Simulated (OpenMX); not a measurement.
LiBr under changes of volume

One of the cells (21.228 Å³/atom); the others are scaled copies at fixed shape and fractional positions:

```
Br Li
1.0
     0.00000    2.76887    2.76887
     2.76887    0.00000    2.76887
     2.76887    2.76887    0.00000
Br Li
1 1
Direct
  0.50000 0.50000 0.50000
  0.00000 0.00000 0.00000
```

* Program: OpenMX 3.8.5
* Functional: PBE
* Potentials or basis: OpenMX 2013 PBE set, Br7.0-s3p2d2, Li8.0-s3p2, fixed grid of 30 × 30 × 30 points
* k mesh: 9 × 9 × 9
* Occupations: fermi-dirac, width 0.05 eV
* Spin: no spin polarisation

```csv
volume (Å³/atom),energy over the lowest point (meV/atom),gap on the mesh (eV)
19.563,10.35,5.28
19.979,?,?
20.395,1.82,5.08
21.228,0.00,4.90
21.644,1.03,4.81
22.060,3.27,4.73
```

Task: What does the run at 19.979 Å³/atom give?

Result: Energy over the lowest point 5.22 meV/atom; gap on the mesh 5.18 eV.

Worked out: A Birch-Murnaghan fit of order 3 (a polynomial in V^(-2/3)) to the other rows has its minimum at 21.08 Å³/atom with B0 = V·E''(V) = 26 GPa and B' = 5.6. It gives 5.14 meV/atom at 19.979 Å³/atom, against the run's 5.22. A straight line through the other rows of the gap, of slope -4.58 eV per unit of ln V (its deformation potential), gives 5.18 eV, against the run's 5.18.

Energies are extrapolated to zero smearing.

Caveats: an odd mesh through Γ misses points on the zone boundary, where band edges often lie; the basis of atomic orbitals isn't converged, which shifts pressures, moduli and gaps. Spin-orbit coupling on Br is left out.

Run times: 6 timed runs behind this (PBE single point; inputs of 2 atoms) took 39 to 40 s of wall time each (median 39 s), on one thread of Arm Neoverse V1. Launch command: `openmx LiBr.dat -nt 1 > LiBr.std`. The hosts were shared with other jobs.
